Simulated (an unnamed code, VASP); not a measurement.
# TiAl35N36 (Ti_Al): VASP beside the unnamed code

One calculation is typed for both programs; each brings its own data sets. How far apart do they land? The cell is taken from a series of runs on this material, whose earlier steps may have relaxed, scaled, displaced or heated it; both programs get it as it stands.

Method: plane waves, with VASP 6.6.1 beside it; r2SCAN, in the unnamed code.

**1. Set-up**

The cell holds 72 atoms: 35 Al, 36 N and 1 Ti. Cell: a = 9.320 Å, b = 9.320 Å, c = 9.956 Å, α = 90.0°, β = 90.0°, γ = 120.0°. It derives from AlN (AlN (P6_3mc)). Nearest the centre at fractional (0.444, 0.556, 0.500): Ti72 at 0.20 Å, N55 at 2.02 Å, N40 at 2.09 Å, N52 at 2.10 Å, N56 at 2.10 Å, N53 at 3.03 Å, Al7 at 3.06 Å, Al22 at 3.06 Å. The cell carries charge −1.

Structure file:

```xyz
72
Lattice="9.3196 0.0000 0.0000 -4.6598 8.0710 0.0000 0.0000 0.0000 9.9565" Properties=species:S:1:pos:R:3 pbc="T T T"
Al    1.5587    0.9039    2.4959
Al   -0.0158    1.7898    4.9898
Al    1.5580    0.9025    7.4669
Al    0.0039    1.7921    9.9541
Al   -0.0282    3.5717    2.4834
Al   -1.5641    4.4749    4.9907
Al    0.0240    3.6008    7.4702
Al   -1.5531    4.4884    9.9533
Al   -1.5455    6.2784    2.4956
Al   -3.1032    7.1779    4.9789
Al   -1.5464    6.2792    7.4667
Al   -3.1022    7.1772    0.0071
Al    4.6604    0.8955    2.5024
Al    3.1321    1.7874    4.9915
Al    4.6684    0.9008    7.4700
Al    3.1131    1.7912    9.9533
Al    3.1461    3.5700    2.4811
Al    3.0939    3.5999    7.4713
Al    1.5586    4.4865    0.0067
Al    1.5574    6.3181    2.4834
Al    0.0070    7.1966    4.9906
Al    1.5582    6.2584    7.4700
Al    0.0008    7.1800    9.9532
Al    7.7767    0.8963    2.5028
Al    6.2192    1.7957    4.9686
Al    7.7690    0.9010    7.4704
Al    6.2182    1.7961    0.0090
Al    6.2190    3.5956    2.5024
Al    4.6825    4.4731    4.9916
Al    6.2190    3.5861    7.4701
Al    4.6699    4.4878    9.9533
Al    4.6610    6.2778    2.4959
Al    3.1070    7.1984    4.9902
Al    4.6622    6.2788    7.4668
Al    3.1145    7.1800    9.9537
N     1.5564    0.9044    4.3964
N     0.0086    1.7785    1.8823
N     1.5558    0.8963    9.3628
N     0.0042    1.7921    6.8906
N    -0.1717    3.4910    4.3287
N    -1.5603    4.4955    1.8808
N    -0.0057    3.5864    9.3904
N    -1.5497    4.4848    6.8909
N    -1.5508    6.2815    4.3960
N    -3.1001    7.1761    1.9059
N    -1.5556    6.2841    9.3621
N    -3.0998    7.1759    6.8771
N     4.6598    0.8975    4.3920
N     3.1135    1.7769    1.8809
N     4.6675    0.9032    9.3645
N     3.1169    1.7915    6.8913
N     3.2824    3.4908    4.3288
N     1.5617    4.4845    1.9477
N     3.1182    3.5860    9.3903
N     1.5615    4.4849    6.9910
N     1.5557    6.4836    4.3289
N    -0.0090    7.1823    1.8806
N     1.5557    6.2911    9.3900
N     0.0058    7.1796    6.8909
N     7.7749    0.8976    4.3915
N     6.2207    1.7946    1.9075
N     7.7650    0.9032    9.3651
N     6.2208    1.7948    6.8740
N     6.2171    3.5952    4.3920
N     4.6824    4.4950    1.8808
N     6.2161    3.5854    9.3645
N     4.6718    4.4840    6.8914
N     4.6595    6.2792    4.3965
N     3.1287    7.1828    1.8819
N     4.6663    6.2838    9.3625
N     3.1148    7.1798    6.8910
Ti    1.5624    4.4849    4.7699
```

**2. The unnamed code: single point, r2SCAN**

The unnamed code runs on its PAW soft_1 files.

With cell and atoms fixed, the geometry can't cause a difference; cores, projectors, grids and the points listed under the comparison can.

input.yaml reads:

```yaml
crystal:
  checkpoint: "../qm1_M2.relax_smeared.run"
  host: checkpoint
total_charge: -1
basis:
  ecutwfc: 500
  xc_grid: 2
hamiltonian:
  xc: r2scan
  pseudopotentials: { kind: paw, paw: { folder: soft_1 } }
kpoints:
  mp_grid: { grid: [2, 2, 2], shift: [0.5, 0.5, 0.5] }
magnetization:
  spin_polarized: true
  initial_magnetization: 2
  spin_locking: { lock_magnetization: hard }
scf:
  occupations: { method: fermi_dirac, width: 0.01 }
  max_iter: 100
output:
  forces: true
  eigenvalues: true
  charged_corrections:
    epsilon: [4.49, 4.49, 4.72]
    static_epsilon: [8.15, 8.15, 9.65]
    defect_position: [0.444444, 0.555556, 0.499602]
  eigenstates: { localisation: true }
  populations: true
  efg: {}
  band_densities: [{ bands: [v1, v1] }, { bands: [c1, c1] }]
  write_density: true
  write_potential: true
  volumetric_format: npy
  elf: true
checkpoint:
  read: "../qm1_M2.relax_smeared.run"
  write: "../qm1_M2.point.run"
  compress: false
  write_wavefunctions: false
  write_every: 100000
```

Launch:

```sh
$ dft run input.yaml --threads 4 --pin off --max-ram 7536MiB --backend cpu --events-out ev --progress --plain --runs-dir out
```

Numbers of over 12 decimals in the logs are rounded to 6 here.

The program printed:

```text
Warning: This run holds its total moment fixed (magnetization.spin_locking.lock_magnetization: hard) and mixes its density by anderson or broyden (scf.mixing.algorithm, typed or taken by auto). Slabs with a fixed moment have converged under broyden above another state at the same moment, at the default mixing steps and at smaller ones, and under scf.lower_state_search: standard, light or off a state that such a mixer [...]
crystal.checkpoint: the structure is that of <dir>, a `relax` run, at its step 8: its result, under r2scan at a charge of -1 e; 72 atoms read, 1 with a starting moment; crystal.structure_sha256 for this input is
Engine: dft, aarch64-unknown-linux-gnu
Pseudopotentials: kind: paw
Pseudopotential: Al, paw, valence charge 3, recommended cutoff 500 eV (meta_gga), soft_1/Al.paw
Pseudopotential: N, paw, valence charge 5, recommended cutoff 500 eV (meta_gga), soft_1/N.paw
Pseudopotential: Ti, paw, valence charge 12, recommended cutoff 500 eV (meta_gga), soft_1/Ti.paw
Functional definition: r2SCAN
  parameter k0 = 0.174
  parameter k1 = 0.065
  parameter a1 = 4.9479
  exchange = r2scan_x(k0 = k0, k1 = k1, a1 = a1)
  correlation = r2scan_c
Crystal: 72 atoms, lattice volume = 748.907 Å³
Basis set: ecut = 500 eV, 18913 PW (Γ), exchange–correlation on 144×144×150 points (8 copies of the dense FFT grid, shifted against one another)
Bands: 222, of which v1, the nominal top of the filled ones, is band 149 counted from 1 (148 counted from 0)
Symmetry: 1 space group operations
Space group: P1 (ITA 1), of the structure as read, at distance tolerance 9.1e-5 Å
Magnetic group: BNS 1.1 (UNI 1), of the structure as read, at distance tolerance 9.1e-5 Å
k-points: 4 of 8 (time reversal used)
Non-local potential: Al, projectors of the file, l = 0: 2, l = 1: 2, l = 2: 1
Non-local potential: N, projectors of the file, l = 0: 2, l = 1: 2, l = 2: 1
Non-local potential: Ti, projectors of the file, l = 0: 3, l = 1: 2, l = 2: 3, l = 3: 1
PAW form: soft (Blöchl's): semilocal exchange-correlation on the pseudo side does not see the compensation charge
PAW frozen core: Al, regenerated for the run's functional (the file was generated under x = pbe(κ = 0.804, μ = 0.219515), c = pbe(β = 0.066725))
PAW frozen core: N, regenerated for the run's functional (the file was generated under x = pbe(κ = 0.804, μ = 0.219515), c = pbe(β = 0.066725))
PAW frozen core: Ti, regenerated for the run's functional (the file was generated under x = pbe(κ = 0.804, μ = 0.219515), c = pbe(β = 0.066725))
PAW one-centre angular grid: Al, 302 points (default); XC on 160 Gauss nodes
PAW one-centre angular grid: N, 302 points (default); XC on 160 Gauss nodes
PAW one-centre angular grid: Ti, 590 points (default); XC on 160 Gauss nodes
Initial density: read from a saved state, or passed on in memory by an earlier SCF of this step, an earlier step, the calling program or the single point that the run made first
Stability of the state it starts from, as read at its close in the collinear treatment: not read, because the mixer in use, unlike msr1, does not test its closes by its own steps (another_mixer); its run was given moments
Starting moments: Σ|m| = 2 μB on 1 of 72 sites; this step starts from the density that it was given
Initial wavefunctions: pseudopotential atomic-orbital guess — the wavefunctions supplied were not used: k-point sampling differs
Functional: x = r2scan, c = r2scan; τ floored in thin density (d = 2e-4 eV/Å³)
iter 1 solved again at ethr=4.43e-6 eV; its pass at ethr=3.10e-3 eV (dr2=1.32e-2 eV) is discarded
SCF iter   1: F=—  HF=-35376.622154 eV  |F-HF|=—  |Δ(HF+E_count)|=         —  Δρ=7.90e-4 (↑7.90e-4 ↓7.50e-4)  dr2=1.13e-2  dr2_τ=2.20e-4  dr2_m=1.55e-4  M=2.000 μB ∫|m|=2.116 μB  β_m=1.20  ethr=4.43e-6  ⟨swp⟩=7.2  Hψ=12761  notcnv=0
preconditioner: auto → Resta (q_TF=auto, 2.340 Å⁻¹)  ε∞=3.8  [insulator: Δε(μ)=0.982 eV  Ē_g=13.931 eV  σ=0.010 eV  W_gap=1.00  n_scr=162 (ndim 8)  ℏωp=23.1 eV  f_vac=0.000  D(μ)=0.00/eV (n_scr^D=0)  ε∞_Penn≈3.8]
spin=Collinear: Resta preconditioning applied to the charge; magnetization (m = ρ↑ − ρ↓) channel mixes plain (no charge-response kernel on spin).
SCF iter   2: F=—  HF=-35376.621827 eV  |F-HF|=—  |Δ(HF+E_count)|=   3.27e-4  Δρ=5.23e-4 (↑5.23e-4 ↓5.03e-4)  dr2=4.21e-3  dr2_τ=3.66e-5  dr2_m=2.34e-5  M=2.000 μB ∫|m|=2.116 μB  β_m=1.20  ethr=3.80e-6  ⟨swp⟩=3.0  Hψ=3543  notcnv=0  κ⁻¹=1.0e0(r=1)
[...]
k-point 2 ↑: bands = [... 145 lower, 6.8066, 6.9522, 6.9962, 11.2839, 11.2908, 12.4216, 12.5459, 12.5500, ... 69 higher]
  k-point 3 ↓: bands = [... 145 lower, 6.8518, 6.9929, 7.0526, 12.5778, 12.6703, 12.8726, 12.9349, 13.1238, ... 69 higher]
--- Löwdin populations: 72 sites ---
  site symbol       q [e]    m [muB]
     0     Al      1.8734     0.0021
     1     Al      1.8899     0.0117
     2      N      6.0706     0.0005
     3      N      6.0789     0.0020
     4     Al      1.8731     0.0016
     5     Al      1.8730     0.0010
     6      N      6.0755     0.0003
     7      N      6.0739     0.0003
     8     Al      1.8965     0.0123
     9     Al      1.8899     0.0114
    10      N      6.0641     0.0018
    11      N      6.0791     0.0021
    12     Al      1.8896     0.0102
    13     Al      1.8728     0.0009
    14      N      6.0762     0.0021
    15      N      6.0739     0.0003
    16     Al      1.8733     0.0022
    17     Al      1.8785     0.0010
    18      N      6.0709     0.0005
    19      N      6.0736     0.0014
    20     Al      1.8732     0.0016
    21     Al      1.8717     0.0004
    22      N      6.0757     0.0003
    23      N      6.0744     0.0003
[...]
64     Al      1.8734     0.0022
    65     Al      1.8899     0.0117
    66      N      6.0705     0.0005
    67      N      6.0789     0.0021
    68     Al      1.8731     0.0016
    69     Al      1.8729     0.0010
    70      N      6.0756     0.0003
    71      N      6.0739     0.0003
  spilling = 0.008428 (of n_electrons = 298.000000)
--- Band densities, each state counted as filled ---
  window                                       electrons  max residual (eV)  cut levels
  bands: [v1, v1]                    1.000000 + 1.000000             2.8e-4           0
  bands: [c1, c1]                    1.000000 + 1.000000             2.5e-4           0
```

Wall time 3.5 min (4 threads of Arm Neoverse V1, shared host); peak memory 4.7 GiB.

**3. VASP: single point, r2SCAN**

The same cell, functional, mesh and smearing now go to VASP, with its own data sets.

Lines of VASP's logs that name or quote its potential files are left out.

INCAR reads:

```
SYSTEM = TiAl35N36
PREC = Accurate
ENCUT = 580
EDIFF = 1E-06
NELM = 200
ISMEAR = -1
SIGMA = 0.01
LREAL = Auto
ALGO = Normal
METAGGA = R2SCAN
LASPH = .TRUE.
NELECT = 298
NBANDS = 200
ISPIN = 2
MAGMOM = 0 0 0 0 0 0 0 0 0 0 0 0 0 0 0 0 0 0 0 0 0 0 0 0 0 0 0 0 0 0 0 0 0 0 0 0 0 0 0 0.01 0 0 0 0 0 0 0 0 0 0 0 0 0 0 0 0.01 0 0 0 0 -0 0 0 0 0 0 0 0 0 0 0 1.09
LMAXMIX = 4
LORBIT = 11
LWAVE = .FALSE.
LCHARG = .FALSE.
ISIF = 2
ISYM = 0
NUPDOWN = 2
GGA_COMPAT = .FALSE.
LMIXTAU = .TRUE.
KPAR = 4
```

POSCAR reads:

```
TiAl35N36
1.0
    9.3195655359      0.0000000860      0.0000000000
   -4.6597828424      8.0709804634      0.0000000000
    0.0000000000      0.0000000000      9.9564777190
Al N Ti
35 36 1
Direct
    0.2232487689      0.1119965124      0.2506816895
    0.1091818555      0.2217558515      0.5011623965
    0.2230867759      0.1118246225      0.7499494260
    0.1114383244      0.2220406227      0.9997565079
    0.2182464018      0.4425377378      0.2494225732
    0.1093943504      0.5544392841      0.5012487958
    0.2256506849      0.4461474480      0.7502867695
    0.1114077173      0.5561123814      0.9996830212
    0.2231103370      0.7778931597      0.2506529448
    0.1116983811      0.8893410483      0.5000640439
    0.2230682556      0.7779920953      0.7499315776
    0.1117619469      0.8892641905      0.0007124325
    0.5555449927      0.1109504126      0.2513295901
    0.4468009130      0.2214551076      0.5013361158
    0.5567277182      0.1116146360      0.7502690200
    0.4450005980      0.2219293157      0.9996813065
    0.5587393584      0.4423216634      0.2491929755
    0.5549909336      0.4460305063      0.7503910311
    0.4451796393      0.5558865153      0.0006763332
    0.5585202727      0.7828178478      0.2494209432
    0.4465832498      0.8916635031      0.5012410930
    0.5549013436      0.7754190155      0.7502610364
    0.4448857248      0.8896020083      0.9996743794
    0.8899789184      0.1110509313      0.2513723460
    0.7785677834      0.2224856449      0.4990323779
    0.8894409489      0.1116310856      0.7503051947
    0.7784833132      0.2225321691      0.0009018161
    0.8900496041      0.4454954813      0.2513347391
    0.7795500285      0.5542219404      0.5013404541
    0.8894666144      0.4443242549      0.7502707996
    0.7791133927      0.5560472648      0.9996812760
    0.8890418689      0.7778189716      0.2506855130
    0.7793309177      0.8918902241      0.5012033296
    0.8892346338      0.7779471082      0.7499429378
    0.7789966199      0.8896125967      0.9997232509
    0.2230371507      0.1120594010      0.4415580409
    0.1111001859      0.2203535895      0.1890567498
    0.2224709861      0.1110558518      0.9403694213
    0.1114739857      0.2220430145      0.6920713233
    0.1978442284      0.4325362166      0.4347587625
    0.1110712688      0.5569960335      0.1889018930
    0.2215727998      0.4443623898      0.9431412201
    0.1115520793      0.5556660454      0.6921009886
    0.2227420122      0.7782835213      0.4415258186
    0.1119160278      0.8891274626      0.1914197346
    0.2223796600      0.7786046790      0.9403062162
    0.1119371387      0.8891000486      0.6907155866
    0.5556020598      0.1111965970      0.4411168689
    0.4441620470      0.2201598809      0.1889087489
    0.5567764771      0.1119042090      0.9405414640
    0.4454285672      0.2219632078      0.6921415115
    0.5684634418      0.4325073033      0.4347752121
    0.4453918915      0.5556355797      0.1956198916
    0.5567411362      0.4443103691      0.9431374526
    0.4453868262      0.5556776603      0.7021561212
    0.5685916733      0.8033228135      0.4347782188
    0.4439750436      0.8898900885      0.1888868638
    0.5566633988      0.7794777431      0.9431037950
    0.4454045818      0.8895599626      0.6920987351
    0.8898560572      0.1112095112      0.4410657137
    0.7786699356      0.2223541730      0.1915808089
    0.8891487907      0.1119109544      0.9406027169
    0.7786910704      0.2223748005      0.6904000255
    0.8898228782      0.4454486002      0.4411163051
    0.7808900114      0.5569369317      0.1889006832
    0.8891054353      0.4442314895      0.9405407911
    0.7790821102      0.5555760706      0.6921497057
    0.8889724263      0.7780005996      0.4415751864
    0.7806964082      0.8899576835      0.1890077388
    0.8899805058      0.7785618515      0.9403454396
    0.7790152951      0.8895778209      0.6921113561
    0.4454914287      0.5556845064      0.4790738760
```

KPOINTS reads:

```
Points of the shifted mesh
8
Reciprocal
 0.2500000000  0.2500000000  0.2500000000 1
 0.2500000000  0.2500000000  0.7500000000 1
 0.2500000000  0.7500000000  0.2500000000 1
 0.2500000000  0.7500000000  0.7500000000 1
 0.7500000000  0.2500000000  0.2500000000 1
 0.7500000000  0.2500000000  0.7500000000 1
 0.7500000000  0.7500000000  0.2500000000 1
 0.7500000000  0.7500000000  0.7500000000 1
```

Potentials, in the order of the species: Al, N and Ti_sv (PBE family, release 64).

Launch:

```sh
$ mpirun -np 8 vasp_std
```

The program printed:

```text
[banner, memory and clock lines left out]
running    8 mpi-ranks, on    1 nodes
[...]
|                                                                             |
|           W    W    AA    RRRRR   N    N  II  N    N   GGGG   !!!           |
|           W    W   A  A   R    R  NN   N  II  NN   N  G    G  !!!           |
|           W    W  A    A  R    R  N N  N  II  N N  N  G       !!!           |
|           W WW W  AAAAAA  RRRRR   N  N N  II  N  N N  G  GGG   !            |
|           WW  WW  A    A  R   R   N   NN  II  N   NN  G    G                |
|           W    W  A    A  R    R  N    N  II  N    N   GGGG   !!!           |
|                                                                             |
|     For optimal performance we recommend to set                             |
|       NCORE = 2 up to number-of-cores-per-socket                            |
|     NCORE specifies how many cores store one orbital (NPAR=cpu/NCORE).      |
|     This setting can greatly improve the performance of VASP for DFT.       |
[...]
DAV:   5    -0.850210539699E+03   -0.24063E+00   -0.24015E+00  9072   0.309E+00BRMIX: very serious problems
 the old and the new charge density differ
 old charge density:   297.00000 new  298.00000
BRMIX: very serious problems
 the old and the new charge density differ
 old charge density:   297.00000 new  298.00000
BRMIX: very serious problems
 the old and the new charge density differ
 old charge density:   297.00000 new  298.00000
BRMIX: very serious problems
 the old and the new charge density differ
 old charge density:   297.00000 new  298.00000
    0.564E+01
DAV:   6    -0.714957616728E+03    0.13525E+03   -0.35623E+02  8056   0.406E+01    0.288E+01
DAV:   7    -0.690493466962E+03    0.24464E+02   -0.51758E+01  8768   0.273E+01    0.173E+01
DAV:   8    -0.682284643732E+03    0.82088E+01   -0.72005E+00  7360   0.689E+00    0.991E+00
DAV:   9    -0.684314622928E+03   -0.20300E+01   -0.58207E+00  7864   0.685E+00    0.457E+00
[...]
DAV:  20    -0.686615529210E+03   -0.86983E-05   -0.11542E-05  6912   0.107E-02    0.523E-03
DAV:  21    -0.686615527859E+03    0.13511E-05   -0.18784E-06  5576   0.410E-03    0.271E-03
DAV:  22    -0.686615528275E+03   -0.41540E-06   -0.98812E-07  4232   0.289E-03
   1 F= -.68661553E+03 E0= -.68661553E+03  d E =-.132324E-14  mag=     2.0000
```

OUTCAR, selected parts (step 3):

```text
  FREE ENERGIE OF THE ION-ELECTRON SYSTEM (eV)
  ---------------------------------------------------
  free  energy   TOTEN  =      -686.6155282746 eV

  energy  without entropy=     -686.6155282746  energy(sigma->0) =     -686.61552827

 magnetization (x)
# of ion       s       p       d       tot
------------------------------------------
    1        0.000   0.000   0.000   0.000
    2        0.002   0.003   0.000   0.004
    3        0.000   0.000   0.000   0.000
    4        0.000   0.000   0.000   0.000
    5        0.002   0.001   0.000   0.003
    6        0.002   0.002   0.000   0.004
    7        0.001   0.003   0.000   0.003
    8        0.000   0.000   0.000   0.000
    9        0.000   0.000   0.000   0.000
   10        0.000   0.000   0.000   0.000
   11        0.000   0.000   0.000   0.000
   12        0.000   0.000   0.000   0.000
   13        0.000   0.000   0.000   0.000
[...]
--------------------------------------------------
tot          0.037   0.063   1.390   1.489
```

The cell holds one magnetic atom, so no antiferromagnetic order fits into it.

**4. Comparison**

Known differences besides the potentials themselves: VASP starts from the moments at which the unnamed code ended; VASP keeps PBE cores, the unnamed code makes them for the functional; the cutoff is 500 eV in the unnamed code and 580 eV in VASP (PREC = Accurate, projectors in real space); site moments are counted in spheres of each program's own size; in our runs with r2SCAN, forces from VASP's data set Ti_sv part from the unnamed code's all-electron ones, so neither program is the reference here. Total energies have different zeros and are not compared.

Compared:

```csv
quantity,unnamed code,VASP,difference
"total moment, fixed by the input (μB)",2.00,2.00,0.00
moment on Ti72 (μB),1.09,1.42,-0.33
```

Forces on 7 of the 72 atoms, those with the largest forces and the largest differences (eV/Å; atoms numbered as in POSCAR):

```csv
atom,"unnamed code x, y, z","VASP x, y, z"
Al6,"-0.064, 0.002, -0.023","-0.070, 0.009, -0.006"
Al21,"-0.031, 0.054, -0.021","-0.038, 0.057, -0.004"
N40,"0.066, -0.006, 0.036","0.028, -0.029, 0.028"
N44,"0.068, -0.039, 0.028","0.071, -0.041, 0.028"
N52,"0.096, -0.048, 0.029","0.135, -0.071, 0.021"
N56,"0.037, -0.058, 0.029","0.037, -0.015, 0.020"
Ti72,"-0.105, 0.055, -0.024","-0.106, 0.058, -0.025"
```

The forces differ by 6.7 meV/Å r.m.s., which is 23.0 % of the r.m.s. force of 0.029 eV/Å (both taken over all components). The cell carries a charge of -1 e against a uniform background, so its pressure also hangs on how the neutralising background is counted, and in a defect's cell a gap may be the spacing between its levels.

**5. Outcome**

* difference in moment on Ti72 (single point, r2SCAN): -0.33 μB
* r.m.s. force difference (single point, r2SCAN): 6.7 meV/Å

**Reading.** The r.m.s. force difference is 6.7 meV/Å (single point, r2SCAN), within the 12 meV/Å picked in this series as the mark of a large difference. Such differences can come from data sets, numerical settings and the points named under the comparisons, not from the functional's error against experiment.

[Lines on the potential files, build, host, timing and source positions are cut from VASP's logs without a mark.]

[Logs are printed without paths, hosts, clocks, repeated set-up lines and the standing remarks that a program may print on its own settings, such as how far it seeks lower states.]

[Hosts, paths, dates, database ids (printed as entryN), source tags and the programs' standing remarks are cut or masked in the printed files.]

[VASP runs that did not converge can be left out without a line of their own.]
